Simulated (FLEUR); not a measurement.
# MnPd (Pm-3m) in FLEUR: a series of runs

One crystal, MnPd, is run at these levels: PBE; tasks: single point.

All numbers are computed with FLEUR MaX-R8.1 (patched build s14); they aren't measurements. Logs are shortened: lines on timing, memory, paths and dates and some standing lists are left out, and cuts for length are marked.

## (1) The structure

Symmetry: Pm-3m, No. 221, cubic system. Conventional cell: a = 3.110 Å, b = 3.110 Å, c = 3.110 Å, α = 90.00°, β = 90.00°, γ = 90.00°. Pd (site symmetry m-3m) is surrounded by 8 Mn at 2.69 Å. Mn (site symmetry m-3m) has 8 Pd at 2.69 Å as nearest neighbours.

The cell comes from a database or a generator and needn't be the stable form of this composition.

## (2) Single point, PBE, collinear spin, ferromagnetic start

The input, inp.xml:

```xml
<?xml version="1.0" encoding="UTF-8" standalone="no"?>
<fleurInput fleurInputVersion="0.39">
   <comment>
      MnPd                                                                                                
   </comment>
   <calculationSetup>
      <cutoffs Kmax="4.1" Gmax="12.7" GmaxXC="12.7" numbands="0"/>
      <scfLoop itmax="60" minDistance="0.00001" maxIterBroyd="15" imix="Anderson" alpha="0.05" precondParam="0.0" spinf="2.0"/>
      <coreElectrons ctail="T" frcor="F" kcrel="0" coretail_lmax="0"/>
      <xcFunctional name="pbe" relativisticCorrections="F"/>
      <magnetism jspins="2"/>
      <soc l_soc="F" theta="0.0" phi="0.0" spav="F"/>
      <expertModes spex="0" secvar="F"/>
      <geometryOptimization l_f="T" forcealpha="1.0" forcemix="BFGS" epsdisp="0.0005" epsforce="0.0002"/>
      <ldaU l_linMix="F" mixParam="0.05" spinf="1.0"/>
   </calculationSetup>
   <cell>
      <bzIntegration valenceElectrons="33.0" mode="hist" fermiSmearingEnergy="0.00183747">
         <kPointListSelection listName="default-1"/>
         <!-- k-points included here -->
         <xi:include xmlns:xi="http://www.w3.org/2001/XInclude" href="kpts.xml"> </xi:include>
      </bzIntegration>
      <!-- symmetry operations included here -->
      <xi:include xmlns:xi="http://www.w3.org/2001/XInclude" href="sym.xml"> </xi:include>
      <bulkLattice scale="1.0">
         <bravaisMatrix>
            <row-1>    5.8772846144496649     0.0000000000000000     0.0000000000000000</row-1>
            <row-2>    0.0000000000000000     5.8772846144496649     0.0000000000000000</row-2>
            <row-3>    0.0000000000000000     0.0000000000000000     5.8772846144496649</row-3>
         </bravaisMatrix>
      </bulkLattice>
   </cell>
   <atomSpecies>
      <species name="Palladium (Pd)" element="Pd" atomicNumber="46">
         <mtSphere radius="2.47" gridPoints="843" logIncrement="0.015"/>
         <atomicCutoffs lmax="10" lnonsphr="8"/>
         <electronConfig flipSpins="F">
            <coreConfig>(1s1/2) (2s1/2) (2p1/2) (2p3/2) (3s1/2) (3p1/2) (3p3/2) (3d3/2) (3d5/2)</coreConfig>
            <valenceConfig>(4s1/2) (4p1/2) (4p3/2) (5s1/2) (4d3/2) (4d5/2)</valenceConfig>
            <stateOccupation state="(5s1/2)" spinUp="0.500000" spinDown="0.500000"/>
            <stateOccupation state="(4d3/2)" spinUp="1.800000" spinDown="1.800000"/>
            <stateOccupation state="(4d5/2)" spinUp="2.700000" spinDown="2.700000"/>
         </electronConfig>
         <energyParameters s="5" p="5" d="4" f="4"/>
         <lo type="SCLO" l="0" n="4" eDeriv="0"/>
         <lo type="SCLO" l="1" n="4" eDeriv="0"/>
         <lo type="SCLO" l="1" n="4" eDeriv="1"/>
         <lo type="SCLO" l="2" n="4" eDeriv="2"/>
         <lo type="SCLO" l="3" n="4" eDeriv="2"/>
      </species>
      <species name="Manganese 4.000" element="Mn" atomicNumber="25">
         <mtSphere radius="2.1" gridPoints="717" logIncrement="0.017"/>
         <atomicCutoffs lmax="9" lnonsphr="7"/>
         <electronConfig flipSpins="F">
            <coreConfig>(1s1/2) (2s1/2) (2p1/2) (2p3/2)</coreConfig>
            <valenceConfig>(3s1/2) (3p1/2) (3p3/2) (4s1/2) (3d3/2) (3d5/2)</valenceConfig>
            <stateOccupation state="(3d3/2)" spinUp="1.5" spinDown="0.5"/>
            <stateOccupation state="(3d5/2)" spinUp="3.0" spinDown="0.0"/>
         </electronConfig>
         <energyParameters s="4" p="4" d="3" f="4"/>
         <lo type="SCLO" l="0" n="3" eDeriv="0"/>
         <lo type="SCLO" l="1" n="3" eDeriv="0"/>
         <lo type="SCLO" l="1" n="3" eDeriv="1"/>
         <lo type="SCLO" l="2" n="3" eDeriv="2"/>
         <lo type="SCLO" l="3" n="4" eDeriv="2"/>
      </species>
   </atomSpecies>
   <atomGroups>
      <atomGroup species="Palladium (Pd)">
         <relPos label="                   1">1.000/2.000 1.000/2.000 1.000/2.000</relPos>
         <force calculate="T" relaxXYZ="TTT"/>
      </atomGroup>
      <atomGroup species="Manganese 4.000">
         <relPos label="                   2">.0000000000 .0000000000 .0000000000</relPos>
         <force calculate="T" relaxXYZ="TTT"/>
      </atomGroup>
   </atomGroups>
   <output dos="F" band="F" slice="F">
      <checks vchk="F" cdinf="F"/>
      <bandDOS minEnergy="-.5*Htr" maxEnergy="0.5*Htr" sigma="0.015" storeEVData="T"/>
      <vacuumDOS vacdos="F" integ="F" star="F" nstars="0" locx1="0.0" locy1="0.0" locx2="0.0" locy2="0.0" nstm="0" tworkf="0.0"/>
      <unfoldingBand unfoldBand="F" supercellX="1" supercellY="1" supercellZ="1"/>
      <plotting iplot="0" polar="F">
         <plot TwoD="T" vec1="  1.0  0.0  0.0" vec2="  0.0  1.0  0.0" vec3="  0.0  0.0  1.0" zero="  0.0  0.0  0.0" file="plot"/>
      </plotting>
      <chargeDensitySlicing numkpt="0" minEigenval="0.0" maxEigenval="0.0" nnne="0" pallst="F"/>
      <specialOutput eonly="F"/>
      <magneticCircularDichroism mcd="F" energyLo="-10.0" energyUp="0.0"/>
   </output>
  <!-- We include the file relax.xml here to enable relaxations (see documentation) -->
  <xi:include xmlns:xi="http://www.w3.org/2001/XInclude" href="relax.xml"> <xi:fallback/> </xi:include>
</fleurInput>
```

The input, crystal.txt:

```
MnPd
&input cartesian=F /
3.1101250800  0.0000000000  0.0000000000
0.0000000000  3.1101250800  0.0000000000
0.0000000000  0.0000000000  3.1101250800
1.8897261246
1.0 1.0 1.0

2
46 0.5000000000  0.5000000000  0.5000000000
25 0.0000000000  0.0000000000  0.0000000000 : 4.000

&kpt div1=9 div2=9 div3=9 gamma=T /
```

Potentials or basis: all-electron, FLAPW.

Run with:

```
$ inpgen -f crystal.txt -profile fastHighL
$ # inp.xml edited to the form shown
$ fleur
```

Log:

```text
Welcome to FLEUR        (www.flapw.de)
      MaX-Release 8.1          (www.max-centre.eu)

 ========== k-point set info ==========
 Selected k-point list: default-1
 k-point list type: mesh
 9 x 9 x 9
 Number of k points: 35

 ------------Calculation Setup---------------------------
 Number of OMP-threads    :            1
 Number of basis functions:          321
 Approximate size of matrices (H+S) per k-point:         0.002 GB
 --------------------------------------------------------
 Iteration:     1   Distance:      18.15773810 me/bohr^3
 Iteration:     2   Distance:      11.10072359 me/bohr^3
 Iteration:     3   Distance:       5.48852948 me/bohr^3
 Iteration:     4   Distance:       4.04314723 me/bohr^3
 Iteration:     5   Distance:       3.94221452 me/bohr^3
 Iteration:     6   Distance:       1.83208745 me/bohr^3
 Iteration:     7   Distance:       0.59551379 me/bohr^3
 Iteration:     8   Distance:       0.32824333 me/bohr^3
 Iteration:     9   Distance:       0.17093539 me/bohr^3
 Iteration:    10   Distance:       0.15444800 me/bohr^3
 Iteration:    11   Distance:       0.02616386 me/bohr^3
 Iteration:    12   Distance:       0.01290187 me/bohr^3
 Iteration:    13   Distance:       0.00550302 me/bohr^3
 Iteration:    14   Distance:       0.00172824 me/bohr^3
 Iteration:    15   Distance:       0.00109337 me/bohr^3
 Iteration:    16   Distance:       0.00102643 me/bohr^3
 Iteration:    17   Distance:       0.00081168 me/bohr^3
 Iteration:    18   Distance:       0.00032263 me/bohr^3
 Iteration:    19   Distance:       0.00009467 me/bohr^3
 Iteration:    20   Distance:       0.00002782 me/bohr^3
 Iteration:    21   Distance:       0.00002659 me/bohr^3
 Iteration:    22   Distance:       0.00000693 me/bohr^3

 ********************************************************************
 Run finished successfully
 Stop message:
   Structural relaxation: Done
 ********************************************************************
```

It took 91 s on 1 thread of Intel Xeon 6975P-C (Granite Rapids), shared host; peak memory 0.07 GiB.

What came out:

* Free energy: -168866.2313 eV
* Band gap on the k mesh: none (metal or under the smearing width)
* Net moment: 4.36 μB per cell
* Site moments: Pd +0.33; Mn +3.79 μB
* Valence electrons inside the program's atomic spheres: Pd 16.83; Mn 13.03 (radii Pd 2.47, Mn 2.1 bohr)

Core levels (eV from the Fermi level):
```tsv
atom	levels
1 Pd	1s1/2 -24152.5, 2s1/2 -3525.4, 2p1/2 -3269.9, 2p3/2 -3110.5, 3s1/2 -635.4, 3p1/2 -534.6, 3p3/2 -506.8, 3d3/2 -328.4, 3d5/2 -322.8
2 Mn	1s1/2 -6421.5, 2s1/2 -737.7, 2p1/2 -630.7, 2p3/2 -620.3
```

## (3) Single point, PBE, collinear spin, ferromagnetic start (atoms moved at random, drawn with an rms of 0.05 Å)

inp.xml, as its differences from that of step 2:

```diff
@@ -34,3 +34,3 @@
       <species name="Palladium (Pd)" element="Pd" atomicNumber="46">
-         <mtSphere radius="2.47" gridPoints="843" logIncrement="0.015"/>
+         <mtSphere radius="2.47" gridPoints="813" logIncrement="0.016"/>
          <atomicCutoffs lmax="10" lnonsphr="8"/>
@@ -51,4 +51,4 @@
       <species name="Manganese 4.000" element="Mn" atomicNumber="25">
-         <mtSphere radius="2.1" gridPoints="717" logIncrement="0.017"/>
-         <atomicCutoffs lmax="9" lnonsphr="7"/>
+         <mtSphere radius="2.1" gridPoints="691" logIncrement="0.017"/>
+         <atomicCutoffs lmax="8" lnonsphr="6"/>
          <electronConfig flipSpins="F">
@@ -69,3 +69,3 @@
       <atomGroup species="Palladium (Pd)">
-         <relPos label="                   1">1.000/2.000 1.000/2.000 1.000/2.000</relPos>
+         <relPos label="                   1">-.4953680000 .4976120000 .4901660000</relPos>
          <force calculate="T" relaxXYZ="TTT"/>
@@ -73,3 +73,3 @@
       <atomGroup species="Manganese 4.000">
-         <relPos label="                   2">.0000000000 .0000000000 .0000000000</relPos>
+         <relPos label="                   2">.0154870000 -.0235570000 .0098110000</relPos>
          <force calculate="T" relaxXYZ="TTT"/>
```

crystal.txt, as its differences from that of step 2:

```diff
@@ -9,4 +9,4 @@
 2
-46 0.5000000000  0.5000000000  0.5000000000
-25 0.0000000000  0.0000000000  0.0000000000 : 4.000
+46 0.5046320000  0.4976120000  0.4901660000
+25 0.0154870000  -0.0235570000  0.0098110000 : 4.000
```

Potentials or basis: all-electron, FLAPW.

Run with:

```
$ inpgen -f crystal.txt -profile fastHighL
$ # inp.xml edited to the form shown
$ fleur
```

Log:

```text
Welcome to FLEUR        (www.flapw.de)
      MaX-Release 8.1          (www.max-centre.eu)

 ========== k-point set info ==========
 Selected k-point list: default-1
 k-point list type: mesh
 9 x 9 x 9
 Number of k points: 365

 ------------Calculation Setup---------------------------
 Number of OMP-threads    :            1
 Number of basis functions:          321
 Approximate size of matrices (H+S) per k-point:         0.003 GB
 --------------------------------------------------------
 Iteration:     1   Distance:      18.33751292 me/bohr^3
 Iteration:     2   Distance:      11.21083230 me/bohr^3
 Iteration:     3   Distance:       5.49197919 me/bohr^3
 Iteration:     4   Distance:       4.03579001 me/bohr^3
 Iteration:     5   Distance:       3.89219400 me/bohr^3
 Iteration:     6   Distance:       1.87901083 me/bohr^3
 Iteration:     7   Distance:       0.63920563 me/bohr^3
 Iteration:     8   Distance:       0.30920002 me/bohr^3
 Iteration:     9   Distance:       0.19498984 me/bohr^3
 Iteration:    10   Distance:       0.12467617 me/bohr^3
 Iteration:    11   Distance:       0.08890720 me/bohr^3
 Iteration:    12   Distance:       0.01590268 me/bohr^3
 Iteration:    13   Distance:       0.01427134 me/bohr^3
 Iteration:    14   Distance:       0.00323047 me/bohr^3
 Iteration:    15   Distance:       0.00215588 me/bohr^3
 Iteration:    16   Distance:       0.00207676 me/bohr^3
 Iteration:    17   Distance:       0.00178197 me/bohr^3
 Iteration:    18   Distance:       0.00073454 me/bohr^3
 Iteration:    19   Distance:       0.00015367 me/bohr^3
 Iteration:    20   Distance:       0.00004368 me/bohr^3
 Iteration:    21   Distance:       0.00004110 me/bohr^3
 Iteration:    22   Distance:       0.00001387 me/bohr^3
 Iteration:    23   Distance:       0.00000157 me/bohr^3
 Reset of history

 ********************************************************************
 Run finished successfully
 Stop message:
   Structural relaxation: new displacements generated
 ********************************************************************
```

Run time: 32 min. Hardware: 1 thread of Intel Xeon 6975P-C (Granite Rapids), shared host; peak memory 0.35 GiB.

Results:

```
Free energy                                           : -168866.2066 eV
Largest force                                         : 0.515 eV/Å
Band gap on the k mesh                                : none (metal or under the smearing width)
Net moment                                            : 4.35 μB per cell
Site moments                                          : Pd +0.33; Mn +3.78 μB
Valence electrons inside the program's atomic spheres : Pd 16.84; Mn 13.04 (radii Pd 2.47, Mn 2.1 bohr)
```

Forces on the atoms (eV/Å):
```
Pd   0.183 -0.353  0.328
Mn  -0.182  0.352 -0.328
```

Levels at points of the mesh, in eV from the Fermi level:
Spin up:
```
           k point  band 16  band 17  band 18  band 19  band 20  band 21  band 22  band 23
(0.00, 0.00, 0.00)    -1.83    -0.87    -0.87    -0.82     7.58     7.60     7.60    14.05
```
Spin down:
```tsv
k point	band 11	band 12	band 13	band 14	band 15	band 16	band 17	band 18
(0.00, 0.00, 0.00)	-4.65	-2.47	-2.44	-2.44	1.16	1.18	2.22	2.22
```

Core levels (eV from the Fermi level):
```tsv
atom	levels
1 Pd	1s1/2 -24152.5, 2s1/2 -3525.3, 2p1/2 -3269.9, 2p3/2 -3110.5, 3s1/2 -635.4, 3p1/2 -534.6, 3p3/2 -506.8, 3d3/2 -328.4, 3d5/2 -322.8
2 Mn	1s1/2 -6421.5, 2s1/2 -737.7, 2p1/2 -630.7, 2p3/2 -620.3
```
